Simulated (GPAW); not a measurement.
Runs of GPAW 26.7.0 on CdS (Greenockite). Symmetry: P6_3mc, No. 186, hexagonal system. Conventional cell: a = 4.150 Å, b = 4.150 Å, c = 6.737 Å, α = 90.00°, β = 90.00°, γ = 120.00°. Cd (site symmetry 3m) has 4 S at 2.53 to 2.54 Å as nearest neighbours. S (site symmetry 3m) has 4 Cd at 2.53 to 2.54 Å as nearest neighbours. 

| task | level | potentials or basis | spin | cell | k mesh | cutoff (eV) | smearing | response ecut | maxiter | response k mesh | response bands | kernels | grid spacing | gap on the mesh (eV) | pressure (GPa) | relaxed volume (Å³/atom) | largest force (eV/Å) |
| --- | --- | --- | --- | --- | --- | --- | --- | --- | --- | --- | --- | --- | --- | --- | --- | --- | --- |
| dielectric tensor | PBE | GPAW PAW data sets (gpaw-data 1.2.1), pw | off | as given | 6 × 6 × 3 | 450 | fermi-dirac 0.001 eV | 80 eV | 150 | 13 × 13 × 7 | 58 | ["RPA", "Bootstrap", "LR0.1"] | - | 1.18 | - | - | - |
| band structure | RPBE | the program's PAW data sets (release 1.2.1) made for this functional, pw | SOC, no magnetisation | as given | 5 × 5 × 3 | 600 | fermi-dirac 0.05 eV | - | 150 | - | - | - | - | 1.35 | 4.1 | - | 0.07 |
| band structure | revPBE | the program's PAW data sets (release 1.2.1) made for this functional, pw | SOC, no magnetisation | as given | 5 × 5 × 3 | 600 | fermi-dirac 0.05 eV | - | 150 | - | - | - | - | 1.30 | 3.5 | - | 0.07 |
| band structure | PBE | GPAW PAW data sets (gpaw-data 1.2.1), fd | off | as given | 5 × 5 × 3 | - | fermi-dirac 0.05 eV | - | 150 | - | - | - | 0.2 Å | 1.18 | - | - | 0.06 |
| relaxation of cell and atoms | mBEEF | GPAW PAW data sets (gpaw-data 1.2.1), pw | off | relaxed | 5 × 5 × 3 | 600 | fermi-dirac 0.05 eV | - | 150 | - | - | - | - | (a) | 0.0 | 25.75 | - |
| relaxation of cell and atoms | revPBE+D3(BJ) | the program's PAW data sets (release 1.2.1) made for this functional, pw | off | relaxed | 5 × 5 × 3 | 600 | fermi-dirac 0.05 eV | - | 150 | - | - | - | - | (b) | -0.1 | 24.83 | 0.03 |
| relaxation of cell and atoms | SCAN | GPAW PAW data sets (gpaw-data 1.2.1), pw | off | relaxed to 5 GPa | 5 × 5 × 3 | 600 | fermi-dirac 0.05 eV | - | 150 | - | - | - | - | 1.70 | 5.0 | - | 0.01 |
| relaxation of cell and atoms | PBEsol+D3(BJ)+ATM | PAW data sets generated in the run's folder for this functional, pw | off | relaxed | 6 × 6 × 3 | 600 | fermi-dirac 0.05 eV | - | 150 | - | - | - | - | 1.13 | 0.0 | 24.03 | - |
| relaxation of cell and atoms | revPBE+D4 | the program's PAW data sets (release 1.2.1) made for this functional, pw | off | relaxed to 20 GPa | 5 × 5 × 3 | 600 | fermi-dirac 0.05 eV | - | 150 | - | - | - | - | 1.40 | 20.0 | - | - |
| relaxation of cell and atoms | PBEsol+D4 | PAW data sets generated in the run's folder for this functional, pw | off | relaxed | 6 × 6 × 3 | 600 | fermi-dirac 0.05 eV | - | 150 | - | - | - | - | 1.12 | 0.0 | 24.18 | - |
| single point | PBE | GPAW PAW data sets (gpaw-data 1.2.1), pw | off | as given | 6 × 6 × 3 | 450 | fermi-dirac 0.05 eV | - | 120 | - | - | - | - | 1.18 | 1.0 | - | 0.07 |
| band structure | BLYP | PAW data sets generated in the run's folder for this functional, pw | SOC, no magnetisation | as given | 5 × 5 × 3 | 600 | fermi-dirac 0.05 eV | - | 150 | - | - | - | - | 1.10 | 5.0 | - | 0.06 |

Task: Fill in the values left out.

Result: (a) 1.86; (b) 1.34.

Caveats: the real-space grid changes only in steps as the cell moves (some runs); spin-orbit coupling was added after a scalar SCF, so levels and gaps hold it while energy, forces, pressure and moments don't (some runs); this program's spin-orbit splittings come out too wide for heavy elements (some runs); the PAW data sets were made with another functional, which shifts forces and pressure a little (some runs); the long-wavelength limit can be off by several per cent where d states take part (some runs); an odd mesh through Γ misses points on the zone boundary, where band edges often lie (some runs); the real-space grid adds noise to forces (some runs).

A k mesh can miss the band edges, and rows without SOC leave out spin-orbit coupling on Cd.

Timing: 12 timed runs behind this (inputs of 4 atoms) took 21 s to 13 min of wall time each (median 4.2 min), on one thread of various AMD EPYC, Arm Neoverse and Intel Xeon processors. Among them: PBE single point, 21 s; BLYP band structure, 61 s; RPBE band structure, 2.4 min; SCAN cell relaxation, 5 min; PBE band structure, 5.8 min; mBEEF cell relaxation, 13 min. This isn't a like-for-like benchmark. The hosts were shared, so the times are rough.
